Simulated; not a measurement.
# NbB2: how well frozen cores do, part 2 of 2

Aim: solve NbB2 at one geometry with full-potential LAPW, frozen-core PAW and all-electron PAW on datasets made for the crystal, and see where they agree.

DFT PBE; a database cell (COD). «Crystal datasets» are all-electron PAW datasets made for this crystal. The steps go on from the part before.

## (3) Frozen-core PAW

Input file input.yaml:

```yaml
crystal:
  lattice:
    - [3.1100004305, 0.0, 0.0]
    - [-1.5550002153, 2.6933393786, 0.0]
    - [0.0, 0.0, 3.27]
  atoms:
    - { symbol: Nb, position: [0.0, 0.0, 0.0] }
    - { symbol: B, position: [0.3333333333, 0.6666666667, 0.5] }
    - { symbol: B, position: [0.6666666667, 0.3333333333, 0.5] }
kpoints:
  mp_grid: { grid: [15, 15, 13] }
  band_path:
    path:
      - [0.0, 0.0, 0.0]
      - [0.5, 0.0, 0.0]
      - [0.3333333333, 0.3333333333, 0.0]
      - [0.0, 0.0, 0.0]
      - [0.0, 0.0, 0.5]
      - [0.5, 0.0, 0.5]
      - [0.3333333333, 0.3333333333, 0.5]
      - [0.0, 0.0, 0.5]
      - [0.5, 0.0, 0.5]
    npoints: 14
scf:
  occupations: { method: fermi_dirac, width: 0.08 }
hamiltonian:
  xc: pbe
  pseudopotentials: { kind: paw }
output:
  forces: true
  stress: true
  eigenvalues: true
  efg: { contact_densities: true }
  populations: true
  bader: true
  dos: { projected: true, de: 0.2, e_range: [-14, 8] }
  write_density: true
  write_potential: true
  elf: true
  volumetric_format: npy
```

On the command line:

```
> dft run input.yaml --threads 1 --pin off --max-ram 4096MiB --backend cpu --events-out ev --progress --plain --runs-dir out
```

Output:

```text
Nb: output.efg is read without spin–orbit coupling, which moves field gradients at and beside such atoms by some per cent and up to a factor of two; PAW files take it under magnetization.noncollinear and magnetization.spin_orbit
Engine: dft
Pseudopotentials: kind: paw
Pseudopotential: Nb, paw, valence charge 13, recommended cutoff 420 eV (normal)
Pseudopotential: B, paw, valence charge 3, recommended cutoff 420 eV (normal)
Functional definition: PBE
  parameter kappa = 0.804
  parameter beta = 0.06672455060314922
  exchange = pbe_x(kappa = kappa, mu = beta*pi^2/3)
  correlation = pbe_c(beta = beta)
Crystal: 3 atoms, lattice volume = 27.390 Å³
Basis set: ecut = 420 eV, 551 PW (Γ), exchange–correlation on 48×48×48 points (8 copies of the dense FFT grid, shifted against one another)
Bands: 14, of which v1, the nominal top of the filled ones, is band 10 counted from 1 (9 counted from 0)
Symmetry: 24 space group operations
Space group: P6/mmm (ITA 191), of the structure as read, at distance tolerance 3.0e-5 Å
k-points: 189 of 2925
Non-local potential: Nb, projectors of the file, l = 0: 3, l = 1: 2, l = 2: 2, l = 3: 1
Non-local potential: B, projectors of the file, l = 0: 2, l = 1: 2, l = 2: 1
PAW form: soft (Blöchl's): semilocal exchange-correlation on the pseudo side does not see the compensation charge
PAW one-centre angular grid: Nb, 590 points (default); XC on 64 Gauss nodes
PAW one-centre angular grid: B, 110 points (default); XC on 64 Gauss nodes
Initial density: superposition of atomic densities (neutral atoms: chi_scale 0, normalization atom), corrected by the library's trained network
Initial wavefunctions: pseudopotential atomic-orbital guess
Functional: x = pbe(κ = 0.804, μ = 0.2195149727645171), c = pbe(β = 0.06672455060314922)
SCF iter   1: F=—  HF=-4866.303225 eV  |F-HF|=—  |Δ(HF+E_count)|=         —  Δρ=1.50e-3  dr2=5.14e-4  ethr=1.77e-3  ⟨swp⟩=5.4  Hψ=14281  notcnv=0
preconditioner: auto → none  [metal: Δε(μ)=0.006 eV  Ē_g=9.434 eV  σ=0.080 eV  W_gap=0.02  n_scr=8 (ndim 8)  ℏωp=23.5 eV  f_vac=0.000  D(μ)=1.02/eV (n_scr^D=8)  sad-step TF]
SCF iter   2: F=—  HF=-4866.302969 eV  |F-HF|=—  |Δ(HF+E_count)|=   2.56e-4  Δρ=9.39e-4  dr2=2.60e-4  ethr=2.70e-6  ⟨swp⟩=1.9  Hψ=4622  notcnv=0
SCF iter   3: F=—  HF=-4866.302949 eV  |F-HF|=—  |Δ(HF+E_count)|=   2.03e-5  Δρ=3.20e-4  dr2=1.56e-5  ethr=1.37e-6  ⟨swp⟩=2.0  Hψ=4134  notcnv=0
SCF iter   4: F=—  HF=-4866.302946 eV  |F-HF|=—  |Δ(HF+E_count)|=   2.46e-6  Δρ=9.94e-5  dr2=1.34e-6  ethr=8.22e-8  ⟨swp⟩=2.1  Hψ=4187  notcnv=0
SCF iter   5: F=—  HF=-4866.302946 eV  |F-HF|=—  |Δ(HF+E_count)|=   3.56e-7  Δρ=2.61e-5  dr2=1.01e-7  ethr=7.05e-9  ⟨swp⟩=2.0  Hψ=4434  notcnv=0
SCF iter   6: F=-4866.302946 eV  HF=-4866.302946 eV  |F-HF|=2.46e-9  |Δ(HF+E_count)|=   4.54e-8  Δρ=5.67e-6  dr2=3.77e-9  ethr=5.26e-10  ⟨swp⟩=7.0  Hψ=13543  notcnv=0
SCF 1 converged in 6 iterations: F = -4866.302946 eV  dr2 = 3.77e-9
NSCF: frozen V_eff on 113 k-points
SCF converged after 6 iterations
Free energy (F): -4866.302946 eV
Harris-Foulkes:  -4866.302946 eV  (|F-HF|=2.46e-9)
Internal energy: -4866.281566 eV  (E = F + TS)
E sigma→0 (E₀):  -4866.292256 eV
Entropy (-TS):   -0.021380 eV (-7.127 meV/atom)
Fermi energy:    18.707913 eV
--- Per-component energies (eV) ---
  E_band       = -15.384165
  E_kinetic    = 498.604476
  E_local      = -701.457181  (includes V_loc(G=0)·N_el)
  E_nonlocal   = 140.595751
  E_hartree    = 226.489268
  E_xc         = -243.020981
  E_vxc        = -293.624045  (∫ρ·V_xc dr)
  E_paw        = -3230.384361  (= ΣΔE_a)
  E_vpaw       = -112.480694  (= ΣTr[D̂ρ^β])
  E_aug_tail   = 0.000004  (compensation charges beyond the density's cutoff)
  E_ewald      = -1557.108542
  E_smearing   = -0.021380  (= −TS)
  E_closure    = -0.000000  (closes the sum)
  Σ components = -4866.302946   (vs F -4866.302946, Δ=0.00e0)
--- Forces (eV/Å), atoms counted from 1 ---
  atom   1  Nb     0.00000000    -0.00000000     0.00000000
  atom   2  B     -0.00000000    -0.00000000     0.00000000
  atom   3  B      0.00000000    -0.00000000     0.00000000
  max |Σ_I F_I| component: 5.55e-17 eV/Å
--- Stress (GPa, compression-positive) ---
        3.019221       0.000000      -0.000000
       -0.000000       3.019221      -0.000000
       -0.000000      -0.000000       8.076118
  P = ⅓ Tr σ = 4.7049 GPa (47.049 kbar)
--- PAW observables at the nuclei: V_zz in 10²¹ V/m², potentials from the cell's mean, atoms counted from 1 ---
  atom   1  Nb V_zz =    +4.205139   η = 0.0000   by run symmetry: allowed
            electrostatic potential = -6143.985354 V   contact ρ = 540900.306334 e/Å³
  atom   2  B  V_zz =    +0.008453   η = 0.0000   by run symmetry: allowed
            electrostatic potential = -334.864044 V   contact ρ = 485.937108 e/Å³
  atom   3  B  V_zz =    +0.008453   η = 0.0000   by run symmetry: allowed
            electrostatic potential = -334.864044 V   contact ρ = 485.937108 e/Å³
--- Band table (eV; the first three rows and the last of 189) ---
  k-point 0: bands = ["-37.0378", "-13.2104", "-12.8002", "-12.8002", "4.3481", "14.2057", "14.2057", "14.4013", "15.6651", "19.9539", "19.9539", "21.9671", "21.9671", "22.7827"]
  k-point 1: bands = ["-37.0362", "-13.2346", "-12.7982", "-12.7982", "4.4473", "13.9987", "14.2743", "14.2743", "16.0215", "19.5355", "19.5355", "21.7439", "21.7439", "22.7811"]
  k-point 2: bands = ["-37.0319", "-13.3010", "-12.7928", "-12.7928", "4.7343", "13.2222", "14.4793", "14.4793", "16.6871", "18.7546", "18.7546", "21.1430", "21.1430", "22.7767"]
  k-point 188: bands = ["-36.9150", "-13.4124", "-13.2542", "-13.2542", "8.4477", "8.4477", "12.5076", "14.3023", "14.3023", "20.9988", "23.2478", "23.2478", "23.8590", "23.8590"]
--- Löwdin populations: 3 sites ---
  site symbol       q [e]
     0     Nb     12.3980
     1      B      3.2813
     2      B      3.2813
  spilling = 0.002070 (of n_electrons = 19.000000)
--- Bader charges: 3 sites ---
  site symbol  charge [e]  shift [e]
     0     Nb      1.3379     0.0012
     1      B     -0.6689     0.0006
     2      B     -0.6689     0.0006
  estimated error of the sums over rays = 8.2e-4 e
```

Wall time 22 s (1 thread of Intel Xeon Platinum 8488C (Sapphire Rapids), shared host); peak memory 0.43 GiB.

Read from it: pressure 4.70 GPa; no gap; Vzz Nb1 4.21 (η = 0.00), B2 0.01 (η = 0.00) (10²¹ V/m²).

| atom | Bader charge (e) | basin volume (Å³) |
| --- | --- | --- |
| Nb1 | +1.34 | 11.46 |
| B2 | -0.67 | 7.97 |

Density in a lattice plane of the grid's cell (edges 3.11 and 3.11 Å, at 0.500 of the third edge), which holds B.

Ten even steps from ' ' (0.20 e/Å³) to '@' (0.80 e/Å³):
```
        ..::--==**##%%@@@@%%##++==--::..        
    ....::--==**##%%@@@@@@%%**++==::....        
  ....::--==**##%%@@@@@@@@%%**++--::......      
..::::--==**##%%%%%%%%%%%%##**++--::::..........
::--==++**##%%##**++**##%%##**++==--::::::..::::
====++##%%##**==--::++##%%##**++====------------
++**##%%%%##++--::--**%%@@%%##**++++==========++
##%%%%@@@@##++====**%%@@@@%%####****************
%%@@@@@@@@%%****##@@@@@@@@%%%%%%##########%%%%%%
@@@@@@@@@@%%%%%%@@@@@@@@@@@@@@@@@@%%%%%%@@@@@@@@
%%%%%%%%##########%%%%%%@@@@@@@@##****%%@@@@@@@@
##****************####%%@@@@%%**====++##@@@@%%%%
++++==========++++**##%%@@%%**--::--++##%%%%##**
==------------====++**##%%##++::--==**##%%##++==
::::::..::::::--==++**##%%##**++**##%%##**++==--
............::::--++**##%%%%%%%%%%%%##**==--::::
        ......::--++**%%@@@@@@@@%%##**==--::....
          ....::==++**%%@@@@@@%%##**==--::....  
          ..::--==++##%%@@@@%%##**==--::..      
        ....::--++**##%%@@%%##**++--::....      
```
Columns run along the first of these edges and rows up along the second, over one cell in 24 and 20 even steps from the bottom left corner. Atoms in the plane (fractional): B at (0.33, 0.67), B at (0.67, 0.33).

ELF in the same plane.

Ten even steps from ' ' (0.01) to '@' (0.83):
```
::::::--==++**##%%@@@@@@@@@@%%%%##**++==--::::::
::----==++**######%%%%%%%%%%####**++====--::::::
----==++**********++++************++====--------
==++++******++==--::::--==++******++++====----==
++****##**++--..      ..--++**##****++++++==++++
########++--..        ..==**########****++++****
%%%%%%##++::        ..--**##%%%%%%####******####
@@@@%%##==::      ..--**%%@@@@@@%%##******##%%%%
@@@@%%##==::....::==**%%@@@@@@%%##**++++**##%%@@
@@@@%%##++==--==++##%%@@@@@@%%##++==--==++##%%@@
@@@@%%##**++++**##%%@@@@@@%%**==::....::==##%%@@
@@%%%%##******##%%@@@@@@%%**--..      ::==##%%@@
%%####******####%%%%%%##**--..        ::++##%%%%
##****++++****########**==..        ..--++######
++++++==++++++****##**++--..      ..--++**##****
====----====++++******++==--::::--==++******++++
----------====++************++++**********++==--
::::::::--====++**####%%%%%%%%%%######**++==----
::::::::--==++**##%%%%@@@@@@@@@@%%##**++==--::::
::::::::--==++##%%@@@@@@@@@@@@@@%%##++==--::::::
```
Columns run along the first of these edges and rows up along the second, over one cell in 24 and 20 even steps from the bottom left corner. Atoms in the plane (fractional): B at (0.33, 0.67), B at (0.67, 0.33).

Both are smooth fields of the valence electrons: close to the nuclei they are not physical.

Outside the cores ELF peaks at 0.83 on the B–B line, 0.9 Å from B; 0.64 beside B, off the lines to its neighbours, 0.9 Å from B.

## (4) All-electron PAW on datasets made for the crystal

input.yaml, as its differences from that of step 3:

```diff
@@ -22,3 +22,3 @@
       - [0.5, 0.0, 0.5]
-    npoints: 14
+    npoints: 8
 scf:
@@ -27,3 +27,3 @@
   xc: pbe
-  pseudopotentials: { kind: paw }
+  pseudopotentials: { kind: all_electron, datasets: crystal }
 output:
@@ -33,8 +33 @@
   efg: { contact_densities: true }
-  populations: true
-  bader: true
-  dos: { projected: true, de: 0.2, e_range: [-14, 8] }
-  write_density: true
-  write_potential: true
-  elf: true
-  volumetric_format: npy
```

On the command line:

```
> dft run input.yaml --threads 1 --pin off --max-ram 4096MiB --backend cpu --events-out ev --progress --plain --runs-dir out
```

Output (excerpt; [...] marks lines left out):

```text
[...]
Nb: output.efg is read without spin–orbit coupling, which moves field gradients at and beside such atoms by some per cent and up to a factor of two; PAW files take it under magnetization.noncollinear and magnetization.spin_orbit
[...]
[... 1 set-up line as earlier in the session ...]
Pseudopotential: Nb, paw, valence charge 13, recommended cutoff 320 eV (normal), Koelling and Harmon's equation, gaussian nucleus
Pseudopotential: B, paw, valence charge 3, recommended cutoff 320 eV (normal), Koelling and Harmon's equation, gaussian nucleus
[... 1 set-up line as earlier in the session ...]
[...]
Crystal: 3 atoms, lattice volume = 27.390 Å³
Basis set: ecut = 320 eV, 363 PW (Γ), exchange–correlation on 40×40×40 points (8 copies of the dense FFT grid, shifted against one another)
Bands: 14, of which v1, the nominal top of the filled ones, is band 10 counted from 1 (9 counted from 0)
[... 1 set-up line as earlier in the session ...]
[...]
--- PAW observables at the nuclei: V_zz in 10²¹ V/m², potentials from the cell's mean, atoms counted from 1 ---
  atom   1  Nb V_zz =    +4.169801   η = 0.0000   by run symmetry: allowed
            electrostatic potential = -6144.030954 V   contact ρ = 540960.110961 e/Å³
  atom   2  B  V_zz =    +0.035746   η = 0.0000   by run symmetry: allowed
            electrostatic potential = -334.904062 V   contact ρ = 485.959397 e/Å³
  atom   3  B  V_zz =    +0.035746   η = 0.0000   by run symmetry: allowed
            electrostatic potential = -334.904062 V   contact ρ = 485.959397 e/Å³
--- Band table (eV; the first three rows and the last of 189) ---
  k-point 0: bands = ["-35.4617", "-11.6310", "-11.2224", "-11.2224", "5.9273", "15.7833", "15.7833", "15.9792", "17.2422", "21.5339", "21.5339", "23.5475", "23.5475", "24.3653"]
[...]
  guard bands above this table: 0 of the run's 14 bands, where the rule asks 2: the bands that hold charge and the lowest empty level above them stay in the table. A level can be missing at the table's top as with no guard band: raise scf.n_extra_bands
```

Wall time 19 s (1 thread of Intel Xeon Platinum 8488C (Sapphire Rapids), shared host); peak memory 0.57 GiB.

Result: pressure 4.71 GPa; no gap; Vzz Nb1 4.17 (η = 0.00), B2 0.04 (η = 0.00) (10²¹ V/m²).

| atom | contact density (e/Å³) |
| --- | --- |
| Nb1 | 540960.1 |
| B2 | 485.9594 |

## (5) The methods compared

| method | pressure (GPa) | Vzz Nb1 (10²¹ V/m²) | Vzz B2 (10²¹ V/m²) | SCF cycles, all passes |
| --- | --- | --- | --- | --- |
| LAPW | 4.70 | – | – | 8 |
| PAW | 4.70 | 4.21 | 0.01 | 6 |
| crystal datasets | 4.71 | 4.17 | 0.04 | 9 |

## (6) What came out

This closing draws on all 2 parts.

| quantity | value |
| --- | --- |
| pressure | LAPW 4.70, PAW 4.70, crystal datasets 4.71 GPa |
| gap (LAPW) | none |
| Bader charges (PAW) | Nb1 +1.34, B2 -0.67 e |
| highest ELF (PAW) | 0.83, 0.90 Å from B |

What this shows: At this geometry the cell is under compression of 4.7 GPa, so it would expand if let go. The count of 41 electrons in bands leaves a band partly filled, so there is no gap. Within 0.3 eV of the Fermi level the largest projected share is Nb 4d (74 %). The projection holds only the free atom's occupied shells (Nb 5s, Nb 4d, B 2s, B 2p in this range). The field gradient at Nb1, the largest by crystal datasets, is 4.21 by PAW and 4.17 by crystal datasets (10²¹ V/m²), within 5 %. Spin–orbit coupling is left out, which moves gradients at and beside heavy atoms by some per cent and at worst by a factor of two. PAW lies less than 0.01 GPa from LAPW in pressure.
